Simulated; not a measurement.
Crystal: MgTe.

```xyz
2
Lattice="0.0000 2.9724 2.9724 2.9724 0.0000 2.9724 2.9724 2.9724 0.0000" Properties=species:S:1:pos:R:3 pbc="T T T"
Te    2.9724    2.9724    2.9724
Mg    0.0000    0.0000    0.0000
```

The cell comes from a database or a generator and needn't be the stable form of this composition.

- Program: an electronic-structure code
- Task: single point
- Functional: PBE
- Potentials or basis: all-electron LAPW, scalar-relativistic
- Cutoff: 168 eV (chosen from the basis error)
- Basis error allowed: 0.001 eV/atom
- k mesh: 8 × 8 × 8
- Occupations: fermi-dirac, width 0.05 eV
- Spin: no spin polarisation

On this cell: pressure 0.7 GPa; largest force zero by symmetry; band gap on the k mesh 0.45 eV, indirect (least direct gap 2.20 eV).

The same run follows on a disturbed copy (atoms moved at random, drawn with an rms of 0.05 Å):

```
Te Mg
1.0
     0.00000    2.97240    2.97240
     2.97240    0.00000    2.97240
     2.97240    2.97240    0.00000
Te Mg
1 1
Direct
  0.50177 0.50354 0.50143
  0.99776 0.99420 0.01661
```

**Question.** What does the disturbed cell give?

**Answer.** The energy moves by +1.2 meV/atom; pressure 0.8 GPa; largest force 0.090 eV/Å; band gap on the k mesh 0.45 eV, indirect (least direct gap 2.20 eV).

Forces in eV/Å, atoms in the order of the input:
```
Te   0.028  0.054 -0.065
Mg  -0.028 -0.054  0.065
```

Caveats: spin-orbit coupling is left out, which moves the levels of the heavy elements.

A k mesh can miss the band edges.

Of two timed runs behind this (PBE single point; inputs of 2 atoms), the shorter took 3.8 s of wall time and the longer 45 s, on one thread of Arm Neoverse V2. Launch command: `dft run input.yaml --threads 1 --pin off --max-ram 3072MiB --backend cpu --events-out ev --progress --plain --runs-dir out`. The hosts were shared with other jobs. The program was a development build.
